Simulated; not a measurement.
The system is CrCl3.

```
CELL_PARAMETERS angstrom
2.99806 1.73093 5.96174
-2.99806 1.73093 5.96174
0.00000 -3.46186 5.96174
ATOMIC_POSITIONS crystal
Cr 0.33347 0.33347 0.33347
Cr 0.66653 0.66653 0.66653
Cl 0.92562 0.28101 0.56935
Cl 0.43065 0.07438 0.71899
Cl 0.07438 0.71899 0.43065
Cl 0.28101 0.56935 0.92562
Cl 0.71899 0.43065 0.07438
Cl 0.56935 0.92562 0.28101
```

The cell is a database's computed one.

Base run:

```yaml
Program: an electronic-structure code
Functional: PBEsol
Potentials_or_basis: built-in PAW
Cutoff: "420 eV (not typed: the program's choice for these potentials)"
k_mesh: 6 × 6 × 6
Occupations: fermi-dirac, width 0.05 eV
Spin: collinear spin, ferromagnetic start
Starting_moments: "[3.0, 3.0, 0.0, 0.0, 0.0, 0.0, 0.0, 0.0] μB"
```

Its results: band gap on the k mesh 1.57 eV, indirect (least direct gap 1.62 eV); pressure -1.9 GPa; net moment 6.00 μB per cell; site moments Cr +2.65; Cl -0.01 μB; largest force 0.330 eV/Å.

Problem. The run is repeated on the same cell with these changes: hubbard terms from none to Cr d U = 1 eV; hubbard projectors from none to ortho-atomic (the default). What comes out?

Solution. Band gap on the k mesh 1.86 eV, indirect (least direct gap 1.92 eV); pressure -1.4 GPa; net moment 6.00 μB per cell; site moments Cr +2.70; Cl -0.03 μB; largest force 0.249 eV/Å.

The U term pushes filled and empty states of the shell apart.

Caveats: only a ferromagnetic start was run, and an antiferromagnetic order may lie lower in energy; the PAW data sets come from PBE, with cores solved anew for the run's functional, which leaves a small shift of forces and pressure; the density of states is complete only up to the lowest level of the last band computed; the magnetic or orbital state may not be the lowest (some runs).

A k mesh can miss the band edges.

Of two timed runs behind this (inputs of 8 atoms), the shorter needed 52 s of wall time and the longer 65 s, on 4 threads of Arm Neoverse V2. Launch command: `dft run input.yaml --threads 4 --pin off --max-ram 11264MiB --backend cpu --events-out ev --progress --plain --runs-dir out`. The hosts were shared, and the program was a development build.
